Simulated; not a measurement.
## Si: energy less free atoms and pressure against volume scale

Results calculated with an electronic-structure code, not measured. Periodic Kohn-Sham DFT of a crystal at fixed atoms, scaled to volume_scale times the given cell; pressure positive in compression, energy less spherical unpolarised free atoms, largest_vzz the field gradient of largest size among the nuclei.

The cell before it is scaled or strained (space group Imma, No. 74):
```
CELL_PARAMETERS angstrom
-2.25100 2.36850 1.27500
2.25100 -2.36850 1.27500
2.25100 2.36850 -1.27500
ATOMIC_POSITIONS crystal
Si 0.80700 0.55700 0.25000
Si 0.19300 0.44300 0.75000
```

Settings of every row: method all-electron LAPW; functional PBE; relativity scalar; k mesh 16x16x16; filling fermi-dirac; smearing width 0.05 eV; basis error target 0.5 meV/atom; nucleus gaussian.

Atom start moment: 0 on all atoms.

```csv
row,volume scale,V (Å³/atom),energy less free atoms (eV/atom),pressure (GPa)
1,0.94,12.78,?,?
2,0.95,12.916,-4.9559,25.586
3,0.96,13.051,-4.9766,23.418
4,0.98,13.323,-5.0129,19.39
5,0.99,13.459,-5.0285,17.52
6,1,13.595,-5.0426,15.739
7,1.01,13.731,-5.0553,14.044
8,1.02,13.867,-5.0665,12.43
9,1.04,14.139,-5.085,9.432
10,1.05,14.275,-5.0924,8.041
11,1.06,14.411,-5.0987,6.718
```

Question: what energy less free atoms and pressure should row 1 give?

Worked fit of energy less free atoms. Take u = (V_r/V)^(2/3) − 1 with V_r = 13.663 Å³ an atom, which is twice the finite (Eulerian) strain; such expansions in the strain, on which the Birch-Murnaghan equation of state is built, carry the rest volume and the bulk modulus. The shown rows have u = 0.03819, 0.03102, 0.01694, 0.01008, 0.00333, -0.0033, -0.00983, -0.02257, -0.02879, -0.03491. Least squares give energy less free atoms = −5.04914 + 1.9061 × u + 13.979 × u² eV/atom; a straight line predicts inner rows, each left out in turn, worse (root mean square 0.0066 against 4.7e-05 eV/atom). The rows lie off it by 0.0001, 0.0000, -0.0001, 0.0000, 0.0000, 0.0000, 0.0000, 0.0000, 0.0000, -0.0001. The withheld row has u = 0.04555, so the fit gives −5.04914 + 1.9061 × (0.04555) + 13.979 × (0.04555)² = -4.9333 eV/atom.

The calculation gave -4.9332 eV/atom. The fit lies 0.0001 eV/atom (0.06 % of the column's range) below it, one unit of the last digit. This row lies beyond the range of the fit.

Worked fit of pressure. Take u = (V_r/V)^(2/3) − 1 with V_r = 13.663 Å³ an atom, which is twice the finite (Eulerian) strain; such expansions in the strain, on which the Birch-Murnaghan equation of state is built, carry the rest volume and the bulk modulus. The shown rows have u = 0.03819, 0.03102, 0.01694, 0.01008, 0.00333, -0.0033, -0.00983, -0.02257, -0.02879, -0.03491. Least squares give pressure = 14.8789 + 255.834 × u + 635.98 × u² GPa; a straight line predicts inner rows, each left out in turn, worse (root mean square 0.3 against 0.0059 GPa). The rows lie off it by 0.009, -0.009, -0.005, -0.002, 0.001, 0.002, 0.004, 0.003, 0.000, -0.005 (root mean square 0.005 GPa). The withheld row has u = 0.04555, so the fit gives 14.8789 + 255.834 × (0.04555) + 635.98 × (0.04555)² = 27.852 GPa.

The calculation gave 27.865 GPa. The fit lies 0.013 GPa (0.061 % of the column's range) below it; its largest miss of a shown row is 0.009 GPa. This row lies beyond the range of the fit.

Cost: 11 timed runs behind this (inputs of 2 atoms) took 54 to 60 s of wall time each (median 59 s), on one thread of Arm Neoverse V1 (where recorded). Launch command of the longest: `dft run input.yaml --threads 1 --pin off --max-ram 3072MiB --backend cpu --events-out ev --progress --plain --runs-dir out`. Some hosts were shared with other jobs. The program was a development build.
